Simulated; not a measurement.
This script for a test of the smearing width of Ni3Sb, space group Pm-3m with the program's Python interface holds a mistake.

`smear_ni3sb.py`:
```python
"""Smearing width test for Ni3Sb."""

import dft as az
from tabulate import tabulate

SETTINGS = {
    "ecut": 450,
    "functional": "pbesol",
    "kgrid": (1, 1, 1),
    "max_iterations": 90,
}

cell = (
    az.Lattice.cubic(3.691483)
    .space_group(221)
    .atom("Ni", (0.0, 0.5, 0.5))
    .atom("Sb", (0.0, 0.0, 0.0))
    .moments(Ni=2.0)
)

base = (
    cell.calculation()
    .basis(SETTINGS["ecut"])
    .spin(az.SpinTreatment.COLLINEAR)
    .functional(SETTINGS["functional"])
    .kpoints(*SETTINGS["kgrid"])
    .scf(max_iterations=SETTINGS["max_iterations"])
)

rows = []
for value in [0.25, 0.15, 0.1, 0.05, 0.025]:
    report = base.occupations("methfessel_paxton", width=value).run(threads=1, backend="cpu").report
    rows.append((value, report["free_energy_ev"] / len(report["lattice"]["sites"]), report["n_iterations"], report["magnetization_mub"], report["n_kpoints"]))

print(tabulate(rows, headers=["width (eV)", "F/atom (eV)", "iterations", "moment (muB)", "k-points"], floatfmt=".4f", tablefmt="plain"))

# differences from the last row
for row in rows[:-1]:
    shift = 1000 * (row[1] - rows[-1][1])
    print(f"{row[0]}: {shift:+.2f} meV/atom" + ("  (within 1 meV)" if abs(shift) < 1 else ""))
```

```console
$ python smear_ni3sb.py
  width (eV)    F/atom (eV)    iterations    moment (muB)    k-points
      0.2500     -5954.1651            15          3.0000           1
      0.1500     -5954.1646            14          3.0000           1
      0.1000     -5954.1666            13          3.0000           1
      0.0500     -5954.1690            11          3.0000           1
      0.0250     -5954.1690            11          3.0000           1
0.25: +3.91 meV/atom
0.15: +4.35 meV/atom
0.1: +2.35 meV/atom
0.05: +0.01 meV/atom  (within 1 meV)
```

No error stopped it. What is wrong with the input all the same?

The fault: a single k-point is too coarse for this small cell. Mended:

`smear_ni3sb.py`
```python
"""Smearing width test for Ni3Sb."""

import dft as az
from tabulate import tabulate

SETTINGS = {
    "ecut": 450,
    "functional": "pbesol",
    "k_density": 3.4,
    "max_iterations": 90,
}

cell = (
    az.Lattice.cubic(3.691483)
    .space_group(221)
    .atom("Ni", (0.0, 0.5, 0.5))
    .atom("Sb", (0.0, 0.0, 0.0))
    .moments(Ni=2.0)
)

base = (
    cell.calculation()
    .basis(SETTINGS["ecut"])
    .spin(az.SpinTreatment.COLLINEAR)
    .functional(SETTINGS["functional"])
    .kpoints(density=SETTINGS["k_density"])
    .scf(max_iterations=SETTINGS["max_iterations"])
)

rows = []
for value in [0.25, 0.15, 0.1, 0.05, 0.025]:
    report = base.occupations("methfessel_paxton", width=value).run(threads=1, backend="cpu").report
    rows.append((value, report["free_energy_ev"] / len(report["lattice"]["sites"]), report["n_iterations"], report["magnetization_mub"], report["n_kpoints"]))

print(tabulate(rows, headers=["width (eV)", "F/atom (eV)", "iterations", "moment (muB)", "k-points"], floatfmt=".4f", tablefmt="plain"))

# differences from the last row
for row in rows[:-1]:
    shift = 1000 * (row[1] - rows[-1][1])
    print(f"{row[0]}: {shift:+.2f} meV/atom" + ("  (within 1 meV)" if abs(shift) < 1 else ""))
```

With that change:

`python smear_ni3sb.py` gives:
```text
RunWarning: the starting moments were not kept: the SCF closed with an absolute magnetisation of 9.8e-6 μB, where they sum to 6 μB in size (3 sites). That is at most 0.1 of that sum. Measured as dr2_m measures the in/out step, that magnetisation stands [...]
  width (eV)    F/atom (eV)    iterations    moment (muB)    k-points
      0.2500     -5955.9253            17         -0.0000          20
      0.1500     -5955.9243            18         -0.0000          20
      0.1000     -5955.9239            16          0.0000          20
      0.0500     -5955.9240            17         -0.0000          20
      0.0250     -5955.9240            30         -0.0864          20
0.25: -1.35 meV/atom
0.15: -0.28 meV/atom  (within 1 meV)
0.1: +0.03 meV/atom  (within 1 meV)
0.05: -0.07 meV/atom  (within 1 meV)
```
(Warnings from the package without file and line, shortened, repeats left out.)

What to keep in mind:
- The SCF didn't keep the moments it started from (some shrank, vanished or turned); what is printed is the state reached.
- For a metal this k-point mesh is coarse: on a finer one energies can move by several to tens of meV an atom and pressures by half a GPa or more, differences at one mesh by less.
- The overall sign of a collinear moment is arbitrary, and semilocal functionals can give small moments to compounds that are paramagnetic.
- The narrowest width needs the finest mesh, so the last row is no converged reference.
- This cell is a computed structure, which may not be the phase found in nature.
- Hardware and time: 87 s on 1 thread of Arm Neoverse V1, on a shared host, peak memory 0.49 GiB.
